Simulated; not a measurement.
## HgI: levels along high-symmetry lines

```
Hg I
1.0
    -2.46000    2.46000    5.80500
     2.46000   -2.46000    5.80500
     2.46000    2.46000   -5.80500
Hg I
2 2
Direct
  0.11600 0.11600 0.00000
  0.88400 0.88400 0.00000
  0.34700 0.34700 0.00000
  0.65300 0.65300 0.00000
```

Atom numbers follow the list: Hg1, Hg2, I3, I4.

The cell is COD entry 1011078, as deposited and not checked against the literature; nothing was relaxed. It is an old determination, and later ones may differ.

No spin–orbit coupling, which matters for the heavy atoms here.

All numbers below come from DFT, PBE, all-electron LAPW, scalar-relativistic.

Numerical set-up: a Γ-centred 8×8×8 k mesh, Fermi–Dirac smearing of 0.02 eV, basis error target 0.5 meV/atom, no spin polarisation.

Points in fractions of the reciprocal vectors of this cell: Γ (0, 0, 0), X (0, 0, 0.5), P (0.25, 0.25, 0.25), N (0, 0.5, 0), M (0.5, 0.5, -0.5), S (0.295, 0.705, -0.295), S0 (-0.295, 0.295, 0.295). The path runs Γ–X–P–N–Γ–M–S–S0–Γ. Energies are in eV from the top of the valence band; (×n) counts levels within 4 meV of each other, which need not be degenerate by symmetry.

Q: Is there a gap, and where are the band edges?

A: 1.54 eV, indirect from the line S0 (-0.295, 0.295, 0.295)–Γ to the line Γ–M (0.5, 0.5, -0.5).

Q: List the levels between -20 and 9.5 eV at the symmetry points.

A: 
Γ: -12.34, -11.48, -6.98, -6.04 (×2), -5.55, -5.53, -5.42, -5.39 (×2), -5.37, -5.03, -3.26, -2.93, -2.69, -1.56 (×2), -0.98 (×2), 3.19, 4.98 (×2), 5.85, 6.80, 6.84, 8.43 (×2), 8.79, 8.91
X: -11.98, -11.66, -6.96, -6.17, -6.05, -5.47, -5.45, -5.45, -5.44, -5.32, -5.20, -5.13, -3.64, -2.99, -2.57, -2.30, -1.68, -1.55, -0.92, 2.93, 4.50, 5.67, 5.96, 6.97, 7.16, 8.06
P: -11.95, -11.70, -6.83, -6.12 (×2), -5.64, -5.45, -5.34 (×2), -5.32, -5.30, -5.26, -3.35, -3.34, -2.70 (×2), -1.18 (×2), -0.49, 1.61, 4.95 (×2), 7.46, 7.57 (×2), 8.13 (×2)
N: -11.98, -11.73, -6.82, -6.14, -6.08, -5.67, -5.55, -5.49, -5.47, -5.36, -5.31, -5.26, -4.25, -3.90, -1.00, -0.93, -0.78, -0.73, -0.06, 2.30, 3.26, 4.22, 4.68, 5.65, 6.88, 9.08, 9.17, 9.34
M: -12.02, -11.82, -6.99, -6.12 (×2), -5.57, -5.51, -5.50, -5.41, -5.38, -5.21 (×2), -4.04, -2.26, -2.10 (×2), -0.79, -0.54 (×2), 2.49, 4.60, 5.33, 6.61 (×2), 7.23 (×2), 7.86 (×2), 8.57, 8.93, 9.18
S: -11.94, -11.78, -6.96, -6.15, -6.10, -5.62, -5.54, -5.51, -5.44, -5.33, -5.26, -5.23, -4.46, -3.24, -1.89, -1.28, -0.57, -0.38, -0.13, 3.28, 3.55, 4.46, 4.78, 5.32, 5.77, 7.77, 8.22, 8.45
S0: -11.94, -11.78, -6.96, -6.15, -6.10, -5.62, -5.54, -5.51, -5.44, -5.33, -5.26, -5.23, -4.46, -3.24, -1.89, -1.28, -0.57, -0.38, -0.13, 3.28, 3.55, 4.46, 4.78, 5.32, 5.77, 7.77, 8.22, 8.45

Time and hardware: the run behind this (4 atoms in its input) took 5.1 min on one thread of Arm Neoverse V2, with a peak memory of 1.2 GiB. The command was `dft run input.yaml --threads 1 --pin off --max-ram 4096MiB --backend cpu --events-out ev --progress --plain --runs-dir out`. The host was shared, so the time is rough. The program was a development build.
